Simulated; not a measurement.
## How much do the gradients of CaP2H2O7 depend on the method?

Cell: a computed structure from the Materials Project (it need not be an observed phase).

Space group C2/c (No. 15); a = 7.4947, b = 8.1359, c = 9.9019 Å, β = 100.72°.

```
site  Wyckoff  site symmetry       x       y       z
  Ca       4a             -1  0.0000  0.0000  0.0000
   H       8f              1  0.2865  0.2073  0.3481
   P       8f              1  0.6628  0.8860  0.1904
 O11       8f              1  0.7526  0.0227  0.1232
 O15       8f              1  0.8031  0.8293  0.3251
 O19       8f              1  0.5915  0.7404  0.1049
 O23       4e              2  0.5000  0.9762  0.2500
```

One atom of each set is listed; the run and its k-mesh use a cell of 24 atoms with edges of 5.53, 5.53, 9.90 Å.

First run. All values are calculated (DFT, PBE, plane waves and PAW, scalar-relativistic, 420 eV cutoff, Γ-centred 4×4×3 k-points, Fermi–Dirac smearing 0.02 eV), not measured.

```
site  V_zz (10²¹ V/m²)     η
  Ca             -3.53  0.77
   H              2.09  0.13
   P             -5.47  0.78
 O11              8.73  0.42
 O15             10.92  0.99
 O19              8.65  0.03
 O23             12.94  0.52
```

Second run. The same atoms and settings, except that the functional is r2SCAN and the cutoff is 500 eV.

(1) Given the first result, estimate the second.

## Answers

(1) 

```tsv
site	V_zz	η	change of V_zz
Ca	-3.64	0.77	-0.11
H	1.99	0.14	-0.10
P	-5.78	0.77	-0.31
O11	8.87	0.39	+0.14
O15	11.13	0.98	+0.21
O19	8.67	0.04	+0.02
O23	13.11	0.53	+0.17
```

The largest change of V_zz is on P, from -5.47 to -5.78. In per cent, |V_zz| changes by +3 on Ca, -5 on H, +6 on P, 0 to +2 on O (all sites that start above 0.5).

For the second run: At this cell the principal stresses reach 5 GPa in size with r2SCAN, which can matter for small gradients. The largest force is 0.6 eV/Å, so the atoms aren't at the calculated equilibrium and relaxing them would move these values.

Timing: of two timed runs behind this (inputs of 24 atoms), the shorter took 40 s of wall time and the longer 85 s, on one thread of Arm Neoverse V2. Launch command: `dft run input.yaml --threads 1 --pin off --max-ram 2560MiB --backend cpu --events-out ev --progress --plain --runs-dir out`. The hosts were shared, so the times are rough. The program was a development build.
